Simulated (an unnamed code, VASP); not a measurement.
## One calculation of CaF2 (Fluorite), two programs

File INCAR:

```
ALGO = Normal
EDIFF = 1E-6
ENCUT = 520
GGA = PE
ISIF = 2
ISMEAR = -1
IVDW = 13
LASPH = T
LCHARG = F
LREAL = F
LWAVE = F
NBANDS = 19
NELM = 100
PREC = Accurate
SIGMA = 0.05
```

File KPOINTS:

```
k-points
0
Gamma
  8 8 8
```

POSCAR

```
CaF2
1.0
    0.0000000000      2.7845626180      2.7845626180
    2.7845626180      0.0000000000      2.7845626180
    2.7845626180      2.7845626180      0.0000000000
Ca F
1 2
Direct
    0.0000000000      0.0000000000      0.0000000000
    0.7500000000      0.7500000000      0.7500000000
    0.2500000000      0.2500000000      0.2500000000
```

Contents of input.yaml:

```yaml
crystal:
  lattice:
    - [0.0, 2.784562618, 2.784562618]
    - [2.784562618, 0.0, 2.784562618]
    - [2.784562618, 2.784562618, 0.0]
  atoms:
    - { symbol: Ca, position: [0.0, 0.0, 0.0] }
    - { symbol: F, position: [0.75, 0.75, 0.75] }
    - { symbol: F, position: [0.25, 0.25, 0.25] }
hamiltonian:
  xc: pbe
  pseudopotentials: { kind: paw }
  dispersion: d4
kpoints:
  mp_grid: { grid: [8, 8, 8] }
scf:
  occupations: { method: fermi_dirac, width: 0.05 }
output:
  forces: true
  stress: true
  eigenvalues: true
```

Alike in both runs: task single point; functional PBE; dispersion D4; k mesh 8 × 8 × 8; occupations fermi-dirac, width 0.05 eV; no spin polarisation.

|  | VASP | unnamed code |
| --- | --- | --- |
| version | VASP 6.6.1 | unnamed code |
| potentials or method | VASP PAW PBE potentials, release 64 (Ca_sv, F) | unnamed-code PAW |
| plane-wave cutoff (eV) | 520 | 420 |
| valence electrons in the cell | 24 | 24 |

VASP gave:

| Property | Result |
| --- | --- |
| gap on the k mesh at the Fermi level (eV) | 6.94 |
| least direct gap on the mesh (eV) | 7.19 |
| pressure (GPa) | -3.2 |
| dispersion energy (meV/atom) | -96.2 |

Q: Which values does the unnamed code return?

A: gap on the k mesh at the Fermi level (eV): 6.96; least direct gap on the mesh (eV): 7.21; pressure (GPa): -3.4; dispersion energy (meV/atom): -96.2.

The functional is the same, so the differences come from potentials, cutoffs and numerics.

Caveats: the pressure holds a Pulay correction of +0.5 GPa for the finite cutoff (unnamed code). A k mesh can miss the band edges.

Time and hardware:

- unnamed code: 0.82 s of wall time on 2 threads of an Arm Neoverse V1, started by `dft run input.yaml --threads 2 --pin off --max-ram 5120MiB --backend cpu --events-out ev --progress --plain --runs-dir out`.

Each time is that of a single run on a shared host, so it is rough. A run may also have computed things that aren't shown. The unnamed code was a development build.
